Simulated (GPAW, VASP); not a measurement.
This is a calculation of CuPt for VASP 6.6.1. The cell comes from a database or a generator and needn't be the stable form of this composition.

File INCAR:

```
PREC = Accurate
ENCUT = 520
EDIFF = 1E-6
ISMEAR = 0
SIGMA = 0.05
LREAL = F
LASPH = T
NELM = 80
ALGO = Fast
ISIF = 2
LWAVE = F
LCHARG = F
GGA = CA
```

KPOINTS

```
regular mesh
0
Gamma
  11 11 11
```

POSCAR

```
CuPt
4.5266
    0.300953689436      0.173755693611      0.937669551098
   -0.300953689436      0.173755693611      0.937669551098
    0.000000000000     -0.347511387222      0.937669551098
Pt Cu
1 1
Direct
    0.5000000000      0.5000000000      0.5000000000
    0.0000000000      0.0000000000      0.0000000000
```

Potentials or basis: VASP PAW LDA potentials, release 64 (Pt, Cu).

Run with:

```sh
$ cat potpaw_LDA.64/Pt/POTCAR potpaw_LDA.64/Cu/POTCAR > POTCAR
$ mpirun -np 1 vasp_std > vasp.out
```

Task: Set up the same calculation for GPAW 26.7.0 (ASE script). Potentials or basis there: the program's PAW data sets (release 1.2.1) made for this functional, cutoff 600 eV.

Result: As run (cutoffs and basis follow the program's own potentials, and thresholds, step limits or extra output files can differ):

The input run.py:

```python
from ase import Atoms
from ase.dft.bandgap import bandgap
from ase.io import write
from ase.units import Bohr, GPa
from gpaw import GPAW, PW
from gpaw.elf import elf_from_dft_calculation

atoms = Atoms(['Pt', 'Cu'],
              cell=[[1.3622969706, 0.7865225227, 4.24445499],
                    [-1.3622969706, 0.7865225227, 4.24445499],
                    [0.0, -1.5730450454, 4.24445499]],
              scaled_positions=[[0.5, 0.5, 0.5],
                                [0.0, 0.0, 0.0]],
              pbc=True)

calc = GPAW(mode=PW(600),
            xc='LDA',
            kpts={'size': (11, 11, 11), 'gamma': True},
            occupations={'name': 'methfessel-paxton', 'order': 0, 'width': 0.05},
            nbands=26,
            convergence={'density': 1e-05, 'energy': 1e-05},
            maxiter=150,
            txt='gpaw.txt')
atoms.calc = calc
energy = atoms.get_potential_energy()
forces = atoms.get_forces()
stress = atoms.get_stress()
calc.write('gs.gpw')
write('result.traj', atoms)
print(f'Energy: {energy:.6f} eV')
print('Forces (eV/A):')
print(forces.round(4))
print('Stress (GPa):', (stress / GPa).round(3))
print('Fermi level:', round(calc.get_fermi_level(), 4), 'eV')
print(f'Gap: {bandgap(calc)[0]:.4f} eV, direct: {bandgap(calc, direct=True)[0]:.4f} eV')

# fields on the real-space grid
write('density.cube', atoms, data=calc.get_pseudo_density() * Bohr**3)
write('potential.cube', atoms, data=calc.get_electrostatic_potential())
write('elf.cube', atoms, data=elf_from_dft_calculation(calc).data)
```

Potentials or basis: the program's PAW data sets (release 1.2.1) made for this functional, pw.

Launch:

```sh
$ OMP_NUM_THREADS=1 python run.py
```

Both were run:

|  | VASP | GPAW |
| --- | --- | --- |
| Pressure | -8.8 GPa | -9.5 GPa |

The potentials hold 21 and 27 valence electrons a cell.

The two programs' LDA may be different fits to the electron gas.

Pressure is positive in compression.

Wall times: LDA single point in GPAW, 2.1 min on one thread of Arm Neoverse V2. The times give a sense of scale, and aren't a controlled comparison. The hosts were shared with other jobs.
